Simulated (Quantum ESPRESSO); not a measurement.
# AlAs under changes of volume

One of the cells (22.675 Å³/atom); the others are scaled copies at fixed shape and fractional positions:

```
CELL_PARAMETERS angstrom
0.00000 2.83040 2.83040
2.83040 0.00000 2.83040
2.83040 2.83040 0.00000
ATOMIC_POSITIONS crystal
As 0.75000 0.75000 0.75000
Al 0.00000 0.00000 0.00000
```

```yaml
Program: Quantum ESPRESSO 7.5
Functional: OLYP
Potentials_or_basis: PseudoDojo 0.4.1 SR PBE standard
Cutoff: 1143 eV
Density_cutoff: 4572 eV
k_mesh: 8 × 8 × 8
Occupations: fermi-dirac, width 0.05 eV
Spin: no spin polarisation
```

```csv
volume (Å³/atom),energy over the lowest point (meV/atom),pressure (GPa),gap on the mesh (eV)
21.314,55.86,8.4,1.56
21.768,35.01,6.4,1.61
22.221,19.49,4.6,1.66
22.675,?,?,?
23.128,2.43,1.5,1.75
23.582,0.00,0.2,1.79
24.035,1.11,-1.0,1.81
```

**Question.** What does the run at 22.675 Å³/atom give?

**Answer.** Energy over the lowest point 8.79 meV/atom; pressure 3.0 GPa; gap on the mesh 1.71 eV.

Worked out: A Birch-Murnaghan fit of order 3 (a polynomial in V^(-2/3)) to the other rows has its minimum at 23.66 Å³/atom with B0 = V·E''(V) = 64 GPa and B' = 4.2. It gives 8.78 meV/atom at 22.675 Å³/atom, against the run's 8.79, and -dE/dV = 3.0 GPa, against 3.0. A parabola through the other rows of the gap, of slope 2.13 eV per unit of ln V there, gives 1.71 eV, against the run's 1.71.

Energies are extrapolated to zero smearing.

Caveats: the potentials were made for another functional, which shifts forces and pressure.

A mesh can miss the band edges. Spin-orbit coupling on As is left out.

Cost: 7 timed runs behind this (OLYP single point; inputs of 2 atoms) needed 24 to 28 s of wall time each (median 27 s), on one thread of Arm Neoverse V2. Launch command: `OMP_NUM_THREADS=1 pw.x -in pw.in > pw.out`. The hosts were shared with other jobs.
